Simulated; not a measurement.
# ZnAg: levels along high-symmetry lines

```yaml
crystal:
  lattice:
    - [3.15600, 0.00000, 0.00000]
    - [0.00000, 3.15600, 0.00000]
    - [0.00000, 0.00000, 3.15600]
  atoms:
    - { symbol: Zn, position: [0.50000, 0.50000, 0.50000] }
    - { symbol: Ag, position: [0.00000, 0.00000, 0.00000] }
```

Atoms are numbered in the order listed.

The cell is COD entry 9008800, as deposited and not checked against the literature; nothing was relaxed.

Method: DFT, PBE, all-electron LAPW, Dirac equation with spin-orbit coupling.

Numerical set-up: a Γ-centred 10×10×10 k mesh, Fermi–Dirac smearing of 0.03 eV, basis error target 1 meV/atom, no spin polarisation.

Points in fractions of the reciprocal vectors of this cell: Γ (0, 0, 0), X (0, 0.5, 0), M (0.5, 0.5, 0), R (0.5, 0.5, 0.5). The path joins them by straight lines in the order Γ–X–M–Γ–R–X–R–M; legs that retrace an earlier one aren't tabulated. Energies are in eV from the Fermi level.

Metal or insulator at this level of theory?

No gap opens: metallic or semimetallic.

Tabulate bands 36 to 41, counted from the lowest band of the run, along the path.


| k (1/Å) | point | band 36 | band 37 | band 38 | band 39 | band 40 | band 41 |
| --- | --- | --- | --- | --- | --- | --- | --- |
| 0.00 | Γ | -4.46 | -4.15 | -4.15 | 4.98 | 4.98 | 5.41 |
| 0.20 |  | -4.50 | -4.21 | -4.21 | 4.00 | 4.00 | 5.42 |
| 0.40 |  | -4.63 | -4.32 | -4.32 | 1.84 | 1.84 | 6.18 |
| 0.60 |  | -4.84 | -4.39 | -4.39 | -0.26 | -0.26 | 7.38 |
| 0.80 |  | -5.01 | -4.44 | -4.44 | -1.94 | -1.94 | 8.89 |
| 1.00 | X | -5.08 | -4.46 | -4.46 | -2.66 | -2.66 | 10.30 |
| 1.19 |  | -4.63 | -4.43 | -4.43 | -2.63 | -2.63 | 8.19 |
| 1.39 |  | -4.49 | -3.86 | -3.86 | -2.52 | -2.52 | 5.85 |
| 1.59 |  | -4.47 | -3.04 | -3.04 | -2.30 | -2.30 | 3.78 |
| 1.79 |  | -4.20 | -2.17 | -2.17 | -1.95 | -1.95 | 2.12 |
| 1.99 | M | -3.97 | -1.74 | -1.74 | -1.62 | -1.62 | 1.35 |
| 2.27 |  | -4.31 | -3.29 | -3.29 | -0.95 | -0.95 | 1.77 |
| 2.55 |  | -4.65 | -4.45 | -4.45 | 0.57 | 0.57 | 2.16 |
| 2.84 |  | -4.72 | -4.39 | -4.39 | 2.40 | 2.40 | 2.95 |
| 3.12 |  | -4.53 | -4.26 | -4.26 | 4.15 | 4.15 | 4.36 |
| 3.40 | Γ | -4.46 | -4.15 | -4.15 | 4.98 | 4.98 | 5.41 |
| 3.74 |  | -4.55 | -4.31 | -4.31 | 4.30 | 4.30 | 4.57 |
| 4.09 |  | -4.73 | -4.58 | -4.58 | 3.28 | 3.28 | 3.43 |
| 4.43 |  | -4.58 | -3.21 | -3.21 | 2.72 | 2.72 | 2.80 |
| 4.78 |  | -4.17 | -0.07 | -0.07 | 2.39 | 2.39 | 2.99 |
| 5.12 | R | -3.98 | 1.61 | 1.61 | 3.74 | 3.74 | 4.18 |
| 5.40 |  | -4.06 | 0.99 | 0.99 | 1.51 | 1.51 | 2.89 |
| 5.69 |  | -4.29 | -0.95 | -0.95 | -0.75 | -0.75 | 3.94 |
| 5.97 |  | -4.52 | -2.75 | -2.75 | -2.09 | -2.09 | 5.85 |
| 6.25 |  | -4.52 | -4.16 | -4.16 | -2.57 | -2.57 | 8.21 |
| 6.53 | X | -5.08 | -4.46 | -4.46 | -2.66 | -2.66 | 10.30 |
| 7.94 | R | -3.98 | 1.61 | 1.61 | 3.74 | 3.74 | 4.18 |
| 8.14 |  | -3.98 | 1.55 | 1.55 | 2.52 | 2.52 | 2.70 |
| 8.34 |  | -3.99 | 1.02 | 1.02 | 1.17 | 1.17 | 1.45 |
| 8.54 |  | -4.00 | -0.30 | -0.30 | -0.15 | -0.15 | 1.38 |
| 8.73 |  | -3.99 | -1.31 | -1.31 | -1.18 | -1.18 | 1.36 |
| 8.93 | M | -3.97 | -1.74 | -1.74 | -1.62 | -1.62 | 1.35 |

Cost: the run behind this (2 atoms in its input) needed 2.5 min of wall time on one thread (processor not recorded). The program was a development build.
